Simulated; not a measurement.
GeSe, 2 atoms in the cell. The structure is cubic, space group Fm-3m (No. 225). The conventional cell has a = 5.617 Å, b = 5.617 Å, c = 5.617 Å, α = 90.00°, β = 90.00°, γ = 90.00°. Around Se (site symmetry m-3m) lie 6 Ge at 2.81 Å. Around Ge (site symmetry m-3m) lie 6 Se at 2.81 Å. Measurements of this composition are mostly on another form, of space group No. 62.

```yaml
Program: an electronic-structure code
Task: elastic constants
Functional: PBE
Potentials_or_basis: built-in PAW
Cutoff: "420 eV (not typed: the program's choice for these potentials)"
k_mesh: 6 × 6 × 6
Occupations: fermi-dirac, width 0.05 eV
Spin: no spin polarisation
Atoms_under_strain: relaxed
```

Potentials or basis: built-in PAW.

Command:

```sh
$ dft run input.yaml --threads 2 --pin off --max-ram 5632MiB --backend cpu --events-out ev --progress --plain --runs-dir out
```

Hardware: 2 threads of Arm Neoverse V2, on a shared host.

Question: Estimate the wall time of this run.

Answer: It took 4 s on 2 threads of Arm Neoverse V2, with other jobs on the host, peak memory 0.35 GiB. Counts: scf iterations 38, plane waves 893, k points 16, bands 19.
